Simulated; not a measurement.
# AlInSb₂: random displacements

The calculation used DFT PBEsol, scalar-relativistic, plane waves, PAW. Settings: plane waves to 420 eV, k-mesh 8×8×6 (Γ-centred), Gaussian smearing 0.03 eV. No spin polarisation. Energies are free energies at this smearing, counted from the undisturbed cell; pressure is positive in compression.

Reference structure (as given, not relaxed at this level, and it needn't be the usual structure):

```
CELL_PARAMETERS angstrom
4.50617 0.00000 0.00000
0.00000 4.50617 0.00000
0.00000 0.00000 6.34882
ATOMIC_POSITIONS crystal
Al 0.00000 0.00000 0.00000
In 0.50000 0.50000 0.50000
Sb 0.00000 0.50000 0.23337
Sb 0.50000 0.00000 0.76663
```

The atoms are displaced (Å, in the unstrained cell):

```
atom ux uy uz
 Al1   0.002   0.035  -0.115
 In2  -0.047  -0.090   0.056
 Sb3  -0.029   0.039   0.056
 Sb4   0.074   0.017   0.003
```

Strain (Voigt, engineering shear): (0.0879, -0.0416, -0.0391, 0.0507, 0.0144, -0.0559).

Task: What are the energy change, the stress and the forces?

Result: ΔE = 144.9 meV/atom; stress (xx, yy, zz, yz, xz, xy; compression positive) (-5.80, 5.49, 1.62, -4.87, -0.02, 0.79) GPa.
```csv
atom,Fx (eV/Å),Fy,Fz
Al1,0.32,0.47,0.30
In2,-0.14,1.80,-1.75
Sb3,0.07,-0.52,0.12
Sb4,-0.26,-1.75,1.33
```

Cost: 1 run of about 1.2 core-minutes, on Arm Neoverse V1 (shared hosts).